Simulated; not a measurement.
**Ge (Fd-3m): from strained cells to moduli**

```yaml
crystal:
  lattice:
    - [0.00000, 2.83783, 2.83783]
    - [2.83783, 0.00000, 2.83783]
    - [2.83783, 2.83783, 0.00000]
  atoms:
    - { symbol: Ge, position: [0.50000, 0.50000, 0.50000] }
    - { symbol: Ge, position: [0.75000, 0.75000, 0.75000] }
```

The conventional cell has a = 5.676 Å, b = 5.676 Å, c = 5.676 Å, α = 90.00°, β = 90.00°, γ = 90.00°. Ge (atom 1) is surrounded by 4 Ge at 2.46 Å.

Level of theory, where no other is named: r²SCAN, all-electron LAPW, scalar-relativistic. k mesh 14×14×14, strains of ±0.005, fixed occupations, basis error target 1 meV/atom. The cell was relaxed by PAW under this functional.

The cell is cubic and carries a residual pressure of 0.05 GPa at this level. Each strain component that symmetry leaves independent is applied at ±0.005 and ±0.01, the ions relax wherever a strain frees them, and the stress (tension positive, GPa) is read. Shears are engineering strains, γ = 2ε.

| strain | size | σxx | σyy | σzz | σyz | σxz | σxy |
| --- | --- | --- | --- | --- | --- | --- | --- |
| xx | -0.01 | -1.3284 | -0.5086 | -0.5086 | 0.0000 | 0.0000 | 0.0000 |
| xx | -0.005 | -0.6826 | -0.2716 | -0.2716 | 0.0000 | 0.0000 | 0.0000 |
| xx | +0.005 | 0.5828 | 0.1701 | 0.1701 | 0.0000 | 0.0000 | 0.0000 |
| xx | +0.01 | 1.2020 | 0.3754 | 0.3754 | 0.0000 | 0.0000 | 0.0000 |
| yz | -0.01 | -0.0447 | -0.0523 | -0.0523 | -0.6736 | 0.0000 | 0.0000 |
| yz | -0.005 | -0.0453 | -0.0472 | -0.0472 | -0.3368 | 0.0000 | 0.0000 |
| yz | +0.005 | -0.0453 | -0.0472 | -0.0472 | 0.3368 | 0.0000 | 0.0000 |
| yz | +0.01 | -0.0447 | -0.0523 | -0.0523 | 0.6736 | 0.0000 | 0.0000 |

The slope is [8(σ(+δ) − σ(−δ)) − (σ(+2δ) − σ(−2δ))]/(12δ), and the program imposes the crystal's symmetry on the matrix.

Problem. What are the independent elastic constants?

Solution. C11 = 126.5, C12 = 44.2, C44 = 67.4 GPa.

Problem. Do they meet the Born conditions?

Solution. C11 − C12 = 82.4, C11 + 2C12 = 214.9 and C44 = 67.4 GPa must all be positive, so the crystal is elastically stable; that says nothing yet of its phonons.

Problem. What moduli does a random aggregate of grains have?

Solution. B = (C11 + 2C12)/3 = 71.6 GPa. G_V = (C11 − C12 + 3C44)/5 = 56.9 and G_R = 5(C11 − C12)C44/(4C44 + 3(C11 − C12)) = 53.7, so G_H = 55.3 GPa. Then E = 9BG/(3B + G) = 131.9 GPa, ν = (3B − 2G)/(6B + 2G) = 0.193 and B/G = 1.30, on the brittle side of Pugh's 1.75 (a rule of thumb, made for metals; it doesn't predict ductility here).

Problem. With the density of 5.277 g/cm³, how fast does sound travel, and what Debye temperature follows?

Solution. 

| direction | slow (m/s) | middle (m/s) | fast (m/s) |
| --- | --- | --- | --- |
| [100] | 3573 | 3573 | 4897 |
| [110] | 2794 | 3573 | 5379 |
| [111] | 3075 | 3075 | 5531 |

The mean of v⁻³ over directions and branches gives v_m = 3552 m/s and θ_D = (ħ/k_B) v_m (6π²n)^(1/3) = 373 K, n being atoms per volume. Young's modulus spans 104 to 154 GPa over directions, and the universal anisotropy index is 0.30.

Problem. How far do the constants move if PAW replaces LAPW in the same cell?

Solution. 

```
constant  LAPW (GPa)  PAW (GPa)  difference
     C11       126.5      125.9        -0.6
     C12        44.2       43.6        -0.6
     C44        67.4       67.2        -0.2
```

Problem. How do the constants change if the ions are clamped to the homogeneous strain?

Solution. Clamped values, with the change against relaxed ions: C11 = 126.5 (+0.0), C12 = 44.2 (+0.0), C44 = 86.9 (+19.6) GPa.

Limits of these numbers: the frozen-core PAW files of the compared runs were fitted under PBE, their cores solved anew for this functional.

Timing: 3 timed runs behind this (r2SCAN elastic-constant; inputs of 2 atoms) needed 2.3 to 7.6 min of wall time each, on one thread of AMD EPYC 9R45 (Zen 5). Launch command: `dft run input.yaml --threads 1 --pin off --max-ram 2560MiB --backend cpu --events-out ev --progress --plain --runs-dir out`. The hosts were shared, so the times are rough. The program was a development build.
